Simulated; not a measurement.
# NaFeAs (P4/nmm): equation of state

How stiff is NaFeAs (P4/nmm)? Energies and pressures are computed at volumes on both sides of the relaxed cell and fitted.

Method: DFT PBE, scalar-relativistic, plane waves, PAW.

Spin polarisation is switched off on purpose; where the compound carries moments, volume, stiffness and gap are then not the real material's.

**What is known from experiment.**

Neutron powder diffraction gives the crystal structure. At 295 K a stoichiometric powder is tetragonal, P4/nmm, with a = 3.9494 ± 0.0002 Å, c = 7.0396 ± 0.0008 Å and an Fe–As bond of 2.4366 ± 0.0005 Å [1]. A polycrystalline sample about 1.5% deficient in sodium, still tetragonal at 70 K, has a = 3.94481 ± 0.00003 Å, c = 6.99680 ± 0.00008 Å and Fe–As = 2.4282 ± 0.0004 Å [2].

At 2.5 K the stoichiometric powder was again refined as tetragonal, with no sign of a structural transition, giving a = 3.94729 ± 0.00002 Å, c = 6.99112 ± 0.00006 Å and Fe–As = 2.4281 ± 0.0002 Å [1]. The sodium-deficient sample, however, is orthorhombic (Cmma) at 5 K, its in-plane axes differing by about 0.4% [2]. The 2.5 K values therefore probably belong to the orthorhombic phase, as an average over its distortion, and their assignment to the tetragonal phase is doubtful. Their a exceeds the 70 K value by 0.0025 Å, far beyond the quoted errors; sodium content or instrument calibration may be the cause.

In the stoichiometric powder, c shrinks by 0.0485 Å (about 0.7%) between 295 K and 2.5 K, but a by only 0.0021 Å. Thermal expansion thus matters mainly for c when a static calculation is compared with the room-temperature cell. Zero-point motion leaves even the cold cell slightly larger than the static one.

Muon-spin rotation shows oscillations at all temperatures below about 40 K, from which antiferromagnetic order is concluded in no less than 90% of the stoichiometric sample [1]. Neutron diffraction on that material found no magnetic reflections at 2.5 K [1], whereas single-crystal neutron scans on sodium-deficient material show a magnetic peak at 5 K that is gone at 70 K [2]. The latter result supports the muon evidence.

DC magnetic susceptibility, measured in 50 Oe on the stoichiometric powder, shows diamagnetism setting in near 9 K [1]. The transition is broad, and the signal at 2 K corresponds to a superconducting fraction of only about 10% [1], so this onset does not establish bulk superconductivity.

Soft X-ray emission at the Fe L₃ edge places the Fermi level at 706.8 eV on the photon-energy scale, read from the second derivative of the non-resonant spectrum [3]. Aligning the density of states with the fitted components puts it about 0.8 eV lower [3], which is a fairer measure of the uncertainty than the last digit. A Kohn–Sham Fe 2p₃/₂ eigenvalue from a semilocal functional lies closer to the Fermi level than the measured energy.

Sources

[1] "Structure, antiferromagnetism and superconductivity of the layered iron arsenide NaFeAs" (2008, arXiv:0810.3214)
[2] "Structural and magnetic phase transitions in Na$_{1-\delta}$FeAs" (2009, arXiv:0905.0525)
[3] "The electronic structure of LiFeAs and NaFeAs probed by resonant inelastic x-ray scattering spectra" (2009, arXiv:0903.4901)

This is context; the session makes no direct comparison.

**1. Starting point**

Symmetry: P4/nmm, No. 129, tetragonal system. Conventional cell: a = 3.918 Å, b = 3.918 Å, c = 6.915 Å, α = 90.00°, β = 90.00°, γ = 90.00°. Around Na (site symmetry 4mm) lie 5 As at 2.99 to 3.23 Å and 4 Fe at 3.10 Å. Fe (site symmetry -4m2) has 4 As at 2.34 Å as nearest neighbours. As (site symmetry 4mm) is surrounded by 4 Fe at 2.34 Å and 5 Na at 2.99 to 3.23 Å.

As a file:

```
Na Fe As
1.0
     3.91762    0.00000    0.00000
     0.00000    3.91762    0.00000
     0.00000    0.00000    6.91451
Na Fe As
2 2 2
Direct
  0.00000 0.50000 0.34704
  0.50000 0.00000 0.65296
  0.00000 0.00000 0.00000
  0.50000 0.50000 0.00000
  0.50000 0.00000 0.18563
  0.00000 0.50000 0.81437
```

This cell comes from an earlier session at PBE: 17.687 Å³/atom at 0.00 GPa, on a 10×10×6 mesh.

Volume factors to run: 0.980, 1.020, 0.960, 1.040.

**2. At 0.980 of the relaxed volume**

input.yaml

```yaml
crystal:
  lattice:
    - [3.8913256235, 0.0, 0.0]
    - [0.0, 3.8913256235, 0.0]
    - [0.0, 0.0, 6.8681023378]
  atoms:
    - { symbol: Na, position: [0.0, 0.5, 0.3470389388] }
    - { symbol: Na, position: [0.5, 0.0, 0.6529610612] }
    - { symbol: Fe, position: [0.0, 0.0, 0.0] }
    - { symbol: Fe, position: [0.5, 0.5, 0.0] }
    - { symbol: As, position: [0.5, 0.0, 0.1856330194] }
    - { symbol: As, position: [0.0, 0.5, 0.8143669806] }
basis:
  ecutwfc: 420
  ecutrho_ratio: 4
kpoints:
  mp_grid: { grid: [10, 10, 6] }
hamiltonian:
  xc: pbe
scf:
  occupations: { method: gaussian, width: 0.05 }
output:
  forces: true
  stress: true
  eigenvalues: true
relax:
  f_tol: 0.01
  max_steps: 40
  cell: { stress_tol: 0.1, fix: [volume] }
```

Started as:

```bash
> dft run input.yaml --threads 1 --pin off --max-ram 2560MiB --backend cpu --events-out ev --progress --plain --runs-dir out
```

The log of the run:

```text
Warning: RAYON_NUM_THREADS=1 ignored (pool sized by the plan → 1); use --threads N
Engine: dft, x86_64-unknown-linux-gnu
Pseudopotentials: kind: paw
Pseudopotential: Na, paw, valence charge 9, recommended cutoff 420 eV (normal), Na.paw
Pseudopotential: Fe, paw, valence charge 16, recommended cutoff 420 eV (normal), Fe.paw
Pseudopotential: As, paw, valence charge 15, recommended cutoff 420 eV (normal), As.paw
Functional definition: PBE
  parameter kappa = 0.804
  parameter beta = 0.06672455060314922
  exchange = pbe_x(kappa = kappa, mu = beta*pi^2/3)
  correlation = pbe_c(beta = beta)
Crystal: 6 atoms, lattice volume = 104.000 Å³
Basis set: ecut = 420 eV, 2071 PW (Γ), exchange–correlation on 54×54×96 points (8 copies of the dense FFT grid, shifted against one another)
Bands: 48, of which v1, the nominal top of the filled ones, is band 40 counted from 1 (39 counted from 0)
Symmetry: 16 space group operations
Space group: P4/nmm (ITA 129), of the structure as read, at distance tolerance 4.7e-5 Å
k-points: 84 of 600
Non-local potential: Na, projectors of the file, l = 0: 3, l = 1: 2, l = 2: 1
Non-local potential: Fe, projectors of the file, l = 0: 3, l = 1: 2, l = 2: 3, l = 3: 1
Non-local potential: As, projectors of the file, l = 0: 2, l = 1: 2, l = 2: 3, l = 3: 1
PAW form: soft (Blöchl's): semilocal exchange-correlation on the pseudo side does not see the compensation charge
PAW one-centre angular grid: Na, 110 points (default); XC on 64 Gauss nodes
PAW one-centre angular grid: Fe, 590 points (default); XC on 64 Gauss nodes
PAW one-centre angular grid: As, 590 points (default); XC on 64 Gauss nodes
Initial density: superposition of atomic densities (neutral atoms: chi_scale 0, normalization atom), corrected by the library's trained network
Initial wavefunctions: pseudopotential atomic-orbital guess
Functional: x = pbe(κ = 0.804, μ = 0.2195149727645171), c = pbe(β = 0.06672455060314922)
SCF iter   1: F=—  HF=-21647.741464 eV  |F-HF|=—  |Δ(HF+E_count)|=         —  Δρ=3.69e-3  dr2=5.11e-3  ethr=1.77e-3  ⟨swp⟩=6.1  Hψ=13983  notcnv=0  defer=1
preconditioner: auto → LDOS  [metal: Δε(μ)=0.008 eV  Ē_g=12.717 eV  σ=0.050 eV  W_gap=0.09  n_scr=36 (ndim 8)  ℏωp=23.0 eV  f_vac=0.117  D(μ)=3.98/eV (n_scr^D=36)  β→1.0]
SCF iter   2: F=—  HF=-21647.743133 eV  |F-HF|=—  |Δ(HF+E_count)|=   1.67e-3  Δρ=3.69e-3  dr2=5.12e-3  ethr=6.39e-6  ⟨swp⟩=2.0  Hψ=8468  notcnv=0  defer=202
SCF iter   3: F=—  HF=-21647.741582 eV  |F-HF|=—  |Δ(HF+E_count)|=   1.55e-3  Δρ=1.69e-3  dr2=1.86e-3  ethr=6.39e-6  ⟨swp⟩=2.0  Hψ=7245  notcnv=0  defer=202
SCF iter   4: F=—  HF=-21647.741324 eV  |F-HF|=—  |Δ(HF+E_count)|=   2.58e-4  Δρ=3.42e-4  dr2=4.04e-5  ethr=2.33e-6  ⟨swp⟩=2.0  Hψ=4312  notcnv=0  defer=202
SCF iter   5: F=—  HF=-21647.741363 eV  |F-HF|=—  |Δ(HF+E_count)|=   3.82e-5  Δρ=6.79e-5  dr2=3.81e-6  ethr=5.05e-8  ⟨swp⟩=2.0  Hψ=4557  notcnv=0  defer=202
SCF iter   6: F=—  HF=-21647.741362 eV  |F-HF|=—  |Δ(HF+E_count)|=   2.10e-7  Δρ=1.19e-5  dr2=1.64e-7  ethr=4.77e-9  ⟨swp⟩=2.0  Hψ=4860  notcnv=0  defer=202
SCF iter   7: F=-21647.741362 eV  HF=-21647.741362 eV  |F-HF|=3.64e-10  |Δ(HF+E_count)|=   5.76e-9  Δρ=2.47e-6  dr2=3.63e-9  ethr=1.25e-10  ⟨swp⟩=7.7  Hψ=16778  notcnv=0
SCF 1 converged in 7 iterations: F = -21647.741362 eV  dr2 = 3.63e-9
relax step   1: F+E_penalty+E_count = -21647.74136230 eV  Δ(F+E_penalty+E_count) = +0.000e0 eV  max|allowed force component| = 2.038e-1 eV/Å  Δτ_max = 0.0000 Å  P = +1.829 GPa  Ω = 104.000 Å³  fix = [volume]  reactions: volume +1.829 GPa  (7 SCF iters, dr2 threshold 1.00e-7 eV, accepted)
Initial density: handed on by an earlier stage of this run
Initial wavefunctions: those handed on with the density
iter 1 solved again at ethr=2.79e-6 eV; its pass at ethr=3.10e-3 eV (dr2=2.23e-3 eV) is discarded
SCF iter   1: F=—  HF=-21647.746238 eV  |F-HF|=—  |Δ(HF+E_count)|=         —  Δρ=1.45e-3  dr2=2.38e-3  ethr=2.79e-6  ⟨swp⟩=2.2  Hψ=16762  notcnv=0
preconditioner: auto → LDOS  [metal: Δε(μ)=0.005 eV  Ē_g=12.700 eV  σ=0.050 eV  W_gap=0.06  n_scr=36 (ndim 8)  ℏωp=23.0 eV  f_vac=0.114  D(μ)=4.18/eV (n_scr^D=36)  β→1.0]
SCF iter   2: F=—  HF=-21647.746066 eV  |F-HF|=—  |Δ(HF+E_count)|=   1.72e-4  Δρ=1.17e-3  dr2=1.84e-3  ethr=2.79e-6  ⟨swp⟩=2.0  Hψ=5716  notcnv=0
SCF iter   3: F=—  HF=-21647.745866 eV  |F-HF|=—  |Δ(HF+E_count)|=   2.00e-4  Δρ=4.77e-4  dr2=1.41e-4  ethr=2.30e-6  ⟨swp⟩=1.9  Hψ=4307  notcnv=0
SCF iter   4: F=—  HF=-21647.745870 eV  |F-HF|=—  |Δ(HF+E_count)|=   4.73e-6  Δρ=4.79e-5  dr2=2.24e-6  ethr=1.77e-7  ⟨swp⟩=2.0  Hψ=4760  notcnv=0
SCF iter   5: F=—  HF=-21647.745870 eV  |F-HF|=—  |Δ(HF+E_count)|=   1.78e-7  Δρ=4.08e-5  dr2=1.32e-6  ethr=7.50e-10  ⟨swp⟩=6.3  Hψ=17567  notcnv=0
SCF iter   6: F=-21647.745870 eV  HF=-21647.745870 eV  |F-HF|=5.61e-8  |Δ(HF+E_count)|=   1.10e-7  Δρ=1.17e-5  dr2=8.71e-8  ethr=7.50e-10  ⟨swp⟩=2.9  Hψ=14269  notcnv=0
SCF 2 converged in 6 iterations: F = -21647.745870 eV  dr2 = 8.71e-8
relax step   2: F+E_penalty+E_count = -21647.74586991 eV  Δ(F+E_penalty+E_count) = -4.508e-3 eV  max|allowed force component| = 8.230e-2 eV/Å  Δτ_max = 0.0137 Å  P = +1.306 GPa  Ω = 104.000 Å³  energy of the carried Pulay correction = +6.185e-18 eV  fix = [volume]  reactions: volume +1.306 GPa  (6 SCF iters, dr2 threshold 6.00e-7 eV, accepted)
iter 1 solved again at ethr=1.49e-7 eV; its pass at ethr=3.10e-3 eV (dr2=1.19e-4 eV) is discarded
SCF iter   1: F=—  HF=-21647.746639 eV  |F-HF|=—  |Δ(HF+E_count)|=         —  Δρ=5.06e-4  dr2=1.16e-4  ethr=1.49e-7  ⟨swp⟩=2.5  Hψ=17010  notcnv=0
preconditioner: auto → LDOS  [metal: Δε(μ)=0.003 eV  Ē_g=12.689 eV  σ=0.050 eV  W_gap=0.04  n_scr=36 (ndim 8)  ℏωp=23.0 eV  f_vac=0.112  D(μ)=4.21/eV (n_scr^D=36)  β→1.0]
SCF iter   2: F=—  HF=-21647.746660 eV  |F-HF|=—  |Δ(HF+E_count)|=   2.13e-5  Δρ=1.78e-4  dr2=4.70e-5  ethr=1.45e-7  ⟨swp⟩=2.0  Hψ=6559  notcnv=0
SCF iter   3: F=—  HF=-21647.746648 eV  |F-HF|=—  |Δ(HF+E_count)|=   1.24e-5  Δρ=1.49e-4  dr2=1.68e-5  ethr=5.88e-8  ⟨swp⟩=2.0  Hψ=6999  notcnv=0
SCF iter   4: F=—  HF=-21647.746645 eV  |F-HF|=—  |Δ(HF+E_count)|=   3.33e-6  Δρ=2.32e-5  dr2=1.33e-6  ethr=2.10e-8  ⟨swp⟩=2.0  Hψ=4993  notcnv=0
SCF iter   5: F=-21647.746644 eV  HF=-21647.746644 eV  |F-HF|=5.42e-9  |Δ(HF+E_count)|=   1.59e-7  Δρ=6.87e-6  dr2=2.18e-8  ethr=5.29e-10  ⟨swp⟩=5.0  Hψ=16435  notcnv=0
SCF 3 converged in 5 iterations: F = -21647.746644 eV  dr2 = 2.18e-8
relax step   3: F+E_penalty+E_count = -21647.74664444 eV  Δ(F+E_penalty+E_count) = -7.745e-4 eV  max|allowed force component| = 3.024e-3 eV/Å  Δτ_max = 0.0076 Å  P = +1.013 GPa  Ω = 104.000 Å³  energy of the carried Pulay correction = -9.277e-18 eV  fix = [volume]  reactions: volume +1.013 GPa  (5 SCF iters, dr2 threshold 4.23e-7 eV, accepted)
Initial wavefunctions: pseudopotential atomic-orbital guess (no wavefunctions were taken with the density)
iter 1 solved again at ethr=1.43e-7 eV; its pass at ethr=3.10e-3 eV (dr2=1.14e-4 eV) is discarded
SCF iter   1: F=—  HF=-21647.745114 eV  |F-HF|=—  |Δ(HF+E_count)|=         —  Δρ=3.29e-4  dr2=3.23e-6  ethr=1.43e-7  ⟨swp⟩=3.0  Hψ=22810  notcnv=0
preconditioner: auto → LDOS  [metal: Δε(μ)=0.003 eV  Ē_g=12.690 eV  σ=0.050 eV  W_gap=0.03  n_scr=36 (ndim 8)  ℏωp=23.0 eV  f_vac=0.113  D(μ)=4.21/eV (n_scr^D=36)  β→1.0]
SCF iter   2: F=—  HF=-21647.746650 eV  |F-HF|=—  |Δ(HF+E_count)|=   1.54e-3  Δρ=3.75e-5  dr2=3.23e-6  ethr=4.04e-9  ⟨swp⟩=2.0  Hψ=6884  notcnv=0
SCF iter   3: F=—  HF=-21647.746649 eV  |F-HF|=—  |Δ(HF+E_count)|=   2.92e-7  Δρ=2.28e-5  dr2=4.35e-7  ethr=4.04e-9  ⟨swp⟩=2.0  Hψ=4767  notcnv=0
SCF iter   4: F=—  HF=-21647.746649 eV  |F-HF|=—  |Δ(HF+E_count)|=   4.94e-8  Δρ=8.20e-6  dr2=2.63e-8  ethr=5.44e-10  ⟨swp⟩=2.0  Hψ=4285  notcnv=0
SCF iter   5: F=—  HF=-21647.746649 eV  |F-HF|=—  |Δ(HF+E_count)|=   5.86e-9  Δρ=1.15e-6  dr2=7.32e-10  ethr=3.29e-11  ⟨swp⟩=2.0  Hψ=5029  notcnv=0
SCF iter   6: F=—  HF=-21647.746649 eV  |F-HF|=—  |Δ(HF+E_count)|=   1.13e-9  Δρ=7.27e-7  dr2=3.51e-10  ethr=1.00e-12  ⟨swp⟩=4.2  Hψ=14490  notcnv=0
SCF iter   7: F=-21647.746649 eV  HF=-21647.746649 eV  |F-HF|=7.28e-12  |Δ(HF+E_count)|=  5.82e-11  Δρ=1.17e-7  dr2=1.27e-11  ethr=1.00e-12  ⟨swp⟩=4.0  Hψ=12769  notcnv=0
SCF 4 converged in 7 iterations: F = -21647.746649 eV  dr2 = 1.27e-11
relax step   4: F+E_penalty+E_count = -21647.74664934 eV  Δ(F+E_penalty+E_count) = -4.900e-6 eV  max|allowed force component| = 3.029e-3 eV/Å  Δτ_max = 0.0000 Å  P = +1.012 GPa  Ω = 104.000 Å³  fix = [volume]  reactions: volume +1.012 GPa  stress off target by 1.81e-2 GPa on what of the cell is left free  SCF on the basis re-selected at this cell (its energy is not comparable with the rows above)  (7 SCF iters)
basis re-selected at this cell: Δ(F+E_penalty+E_count) = -4.900e-6 eV, ΔP = -0.001 GPa vs the last step (what re-selecting the basis moved, of the pressure what is left beyond the Pulay correction that the steps carried, after the strain that the cell walked since its last selection, with what the two solves' SCF thresholds leave and, on support functions, any second-order correction that the steps lacked; it is no measure of the basis error at this ecutwfc). This SCF's stress stands 1.81e-2 GPa from its target on what of the cell is left free (relax.cell.stress_tol is 1.00e-1 GPa) and its largest allowed force component is 3.03e-3 eV/Å (relax.f_tol is 1.00e-2 eV/Å): within both
SCF converged after 7 iterations
Free energy (F): -21647.746649 eV
Harris-Foulkes:  -21647.746649 eV  (|F-HF|=7.28e-12)
Internal energy: -21647.741384 eV  (E = F + TS)
E sigma→0 (E₀):  -21647.744017 eV
Entropy (-TS):   -0.005265 eV (-0.878 meV/atom)
Fermi energy:    10.253432 eV
--- Per-component energies (eV) ---
  E_band       = -1462.753288
  E_kinetic    = 1162.640188
  E_local      = -13847.462475  (includes V_loc(G=0)·N_el)
  E_nonlocal   = -673.586013
  E_hartree    = 6339.958314
  E_xc         = -475.526873
  E_vxc        = -567.028771  (∫ρ·V_xc dr)
  E_paw        = -6931.274639  (= ΣΔE_a)
  E_vpaw       = -217.234260  (= ΣTr[D̂ρ^β])
  E_aug_tail   = 0.001584  (compensation charges beyond the density's cutoff)
  E_ewald      = -7222.491470
  E_smearing   = -0.005265  (= −TS)
  E_closure    = 0.000000  (closes the sum)
  Σ components = -21647.746649   (vs F -21647.746649, Δ=0.00e0)
--- Forces (eV/Å), atoms counted from 1 ---
  atom   1  Na    -0.00000000     0.00000000    -0.00302934
  atom   2  Na     0.00000000     0.00000000     0.00302934
  atom   3  Fe     0.00000000     0.00000000    -0.00000000
  atom   4  Fe    -0.00000000     0.00000000     0.00000000
  atom   5  As     0.00000000     0.00000000     0.00068169
  atom   6  As    -0.00000000     0.00000000    -0.00068169
  max |Σ_I F_I| component: 1.08e-19 eV/Å
--- Stress (GPa, compression-positive) ---
        1.021255      -0.000000       0.000000
       -0.000000       1.021255      -0.000000
        0.000000      -0.000000       0.994137
  P = ⅓ Tr σ = 1.0122 GPa (10.122 kbar)
--- Band table (eV; the first three rows and the last of 84) ---
  k-point 0: bands = ["-76.1619", "-76.1451", "-42.3744", "-42.3744", "-42.2889", "-42.2889", "-42.1708", "-42.1702", "-42.1296", "-42.1136", "-25.0985", "-25.0956", "-25.0883", "-25.0883", "-25.0878", "-25.0878", "-25.0855", "-25.0840", "-25.0740", "-25.0739", "-14.1155", "-14.1155", "-14.0928", "-14.0928", "-14.0901", "-14.0651", "-2.1305", "-0.7157", "5.1899", "6.2113", "7.0192", "7.0192", "7.8192", "7.8192", "8.0104", "9.5925", "9.6370", "10.3111", "10.4797", "10.4797", "11.0178", "11.9251", "12.0240", "13.2382", "13.2382", "14.5392", "14.7259", "15.4566"]
  k-point 1: bands = ["-76.1619", "-76.1451", "-42.3744", "-42.3744", "-42.2889", "-42.2889", "-42.1723", "-42.1686", "-42.1297", "-42.1136", "-25.0985", "-25.0956", "-25.0883", "-25.0883", "-25.0878", "-25.0878", "-25.0855", "-25.0840", "-25.0740", "-25.0738", "-14.1155", "-14.1155", "-14.0928", "-14.0928", "-14.0899", "-14.0654", "-2.1120", "-0.7470", "5.2679", "6.1651", "7.0142", "7.0142", "7.8282", "7.8282", "8.0105", "9.6359", "9.6449", "10.3110", "10.4845", "10.4845", "11.0178", "11.1700", "12.8762", "13.1616", "13.1616", "14.5453", "14.6582", "15.4246"]
  k-point 2: bands = ["-76.1618", "-76.1451", "-42.3744", "-42.3744", "-42.2889", "-42.2889", "-42.1736", "-42.1672", "-42.1298", "-42.1136", "-25.0985", "-25.0956", "-25.0883", "-25.0883", "-25.0878", "-25.0878", "-25.0855", "-25.0840", "-25.0741", "-25.0738", "-14.1155", "-14.1155", "-14.0927", "-14.0927", "-14.0893", "-14.0661", "-2.0727", "-0.8117", "5.4659", "6.0295", "7.0045", "7.0045", "7.8461", "7.8461", "8.0106", "9.6607", "9.7742", "10.3108", "10.4944", "10.4944", "10.5433", "11.0178", "13.0227", "13.0227", "13.7264", "14.5236", "14.5363", "15.3811"]
  k-point 83: bands = ["-76.1533", "-76.1533", "-42.3858", "-42.3858", "-42.2806", "-42.2806", "-42.1678", "-42.1678", "-42.1228", "-42.1228", "-25.0945", "-25.0945", "-25.0915", "-25.0915", "-25.0884", "-25.0884", "-25.0853", "-25.0853", "-25.0730", "-25.0730", "-14.1335", "-14.1335", "-14.1012", "-14.1012", "-14.0738", "-14.0738", "-0.4498", "-0.4498", "5.0469", "5.0469", "7.0810", "7.0810", "7.7419", "7.7419", "8.6744", "8.6744", "8.8246", "8.8246", "9.7052", "9.7052", "10.0820", "10.0820", "11.3331", "11.3331", "14.3417", "14.3417", "15.5265", "15.5265"]
--- Relaxed structure (3 steps of the walk, 3 accepted, 1 SCFs on fresh bases) ---
  F+E_penalty+E_count = -21647.74664934 eV   max|allowed force component| = 3.029e-3 eV/Å   (the final SCF, on the basis selected at the relaxed cell)
  cell:  # Å, volume = 103.9997 Å³
    - [3.902252806003042, -3.9841354940813653e-35, 0.0]
    - [-3.9841354940813653e-35, 3.902252806003042, 0.0]
    - [0.0, 0.0, 6.829691740435348]
  atoms:
    - { symbol: Na, position: [5.4616189749115085e-36, 0.5, 0.3493559062111577] }
    - { symbol: Na, position: [0.5, -1.0311021073579252e-36, 0.6506440937888422] }
    - { symbol: Fe, position: [-2.0928150585280382e-35, 5.155510536789625e-36, 2.1048068673804918e-20] }
    - { symbol: Fe, position: [0.5, 0.5, 2.104806867380475e-20] }
    - { symbol: As, position: [0.5, -1.0311021073579252e-36, 0.18839698454126422] }
    - { symbol: As, position: [2.0928150585280382e-35, 0.5, 0.8116030154587359] }
```

Wall time 66 s (1 thread of Intel Xeon Platinum 8488C (Sapphire Rapids), shared host); peak memory 0.62 GiB.

The steps of the relaxation:

| step | energy from step 1 (meV/atom) | largest force component (eV/Å) | pressure (GPa) | volume (Å³/atom) |
| --- | --- | --- | --- | --- |
| 1 | 0.0 | 0.204 | 1.83 | 17.333 |
| 2 | -0.8 | 0.082 | 1.31 | 17.333 |
| 3 | -0.9 | 0.003 | 1.01 | 17.333 |
| 4 | -0.9 | 0.003 | 1.01 | 17.333 |

Step 1 is the start. Step 4 repeats the geometry before it on a plane-wave basis chosen anew for the final cell, which leaves the energy as it was.

In short: volume 17.333 Å³/atom, pressure 1.01 GPa, no gap.

[end of part 1 of 4]
